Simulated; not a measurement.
# CaZn2As2: a trial structure relaxed, part 2 of 2

Where does CaZn2As2 go from the start given, structure reported for this formula (P-3m1, No. 164)?

DFT PBEsol, scalar-relativistic, plane waves, PAW.

### Step 4. Results

This closing draws on all 2 parts. Changes of volume or cell count from the first structure of part 1.

Formation energies count from the elements, computed with the same settings in runs not shown here.

```
                          quantity                                                                       value
                              cell  a = 4.120 Å, b = 4.120 Å, c = 6.907 Å, α = 90.00°, β = 90.00°, γ = 120.00°
                       space group                                                             P-3m1 (No. 164)
                            volume                                                               20.31 Å³/atom
                   gap on the mesh                                                                     0.45 eV
formation energy from the elements                                                              -0.655 eV/atom
```

What this shows: The space group stayed P-3m1, and from the first guess the volume went from 21.03 to 20.31 Å³/atom. With -0.66 eV/atom it lies under the elements, which doesn't yet make it stable against other compounds of them.

These are semilocal Kohn-Sham gaps, which aren't the measured quantity. Such gaps usually fall short of the measured ones.

Wall time of the runs with 5 atoms in the input: PBEsol single point, 11 s; PBEsol cell relaxation, 3.6 min. They ran on one thread of Arm Neoverse N1. Launch command: `dft run input.yaml --threads 1 --pin off --max-ram 2560MiB --backend cpu --events-out ev --progress --plain --runs-dir out`. Each time covers all that its run computed. The hosts were shared, so the times are rough. The program was a development build.
